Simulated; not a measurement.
## Convergence of MnGa4 with the occupation rule

Theory: DFT r2SCAN, scalar-relativistic, plane waves, PAW.

```
Mn Ga
1.0
    -2.77186    2.77186    2.77186
     2.77186   -2.77186    2.77186
     2.77186    2.77186   -2.77186
Mn Ga
1 4
Direct
  0.00000 0.00000 0.00000
  0.00000 0.00000 0.50000
  0.00000 0.50000 0.00000
  0.50000 0.00000 0.00000
  0.50000 0.50000 0.50000
```

```json
{
 "plane-wave cutoff": "500 eV",
 "Γ-centred k-mesh": "10×10×10",
 "list of starting moments (μB, in atom order)": "1.24 0 0 0 0",
 "check for lower electronic states after the SCF": "asked for but not made"
}
```

The atoms stay fixed while the occupation rule is varied. ΔE is the energy extrapolated to zero smearing, less that of the reference run (10×10×10 Γ-centred mesh, Gaussian smearing 0.1 eV). The cell isn't necessarily relaxed at this level. Pressure is positive in compression.

```csv
"rule, width (eV)",ΔE (meV/atom),"ΔF, free energy (meV/atom)",P (GPa),cell moment (μB)
Gaussian 0.1,?,?,?,?
Gaussian 0.05,?,?,?,?
Gaussian 0.2,-0.08,-2.27,0.14,0.85
Gaussian 0.3,-0.08,-5.94,0.14,0.83
Fermi–Dirac 0.2,1.49,-19.9,0.28,0.81
Methfessel–Paxton 0.05,0.07,0.83,0.21,0.88
Methfessel–Paxton 0.3,-0.18,0.73,0.11,0.85
Methfessel–Paxton 0.5,-0.12,1.98,0.02,0.82
cold 0.01,0.09,0.86,0.22,0.88
cold 0.2,?,?,?,?
cold 0.3,-0.85,-0.02,0.09,0.83
```

Fill in the withheld rows.

The withheld rows:

```csv
"rule, width (eV)",ΔE (meV/atom),"ΔF, free energy (meV/atom)",P (GPa),cell moment (μB)
Gaussian 0.1,0.00,0.00,0.18,0.87
Gaussian 0.05,0.05,0.61,0.20,0.88
cold 0.2,-0.12,0.27,0.14,0.86
```

Moments started parallel; other magnetic orders weren't tried and can lie lower.

Timing: 11 timed runs behind this (r2SCAN single point; inputs of 5 atoms) took 2.3 to 2.9 min of wall time each (median 2.5 min), on one thread of Intel Xeon at 2.5 GHz (Skylake/Cascade Lake). Launch command: `dft run input.yaml --threads 1 --pin off --max-ram 2560MiB --backend cpu --events-out ev --progress --plain --runs-dir out`. The hosts were shared, and the program was a development build.
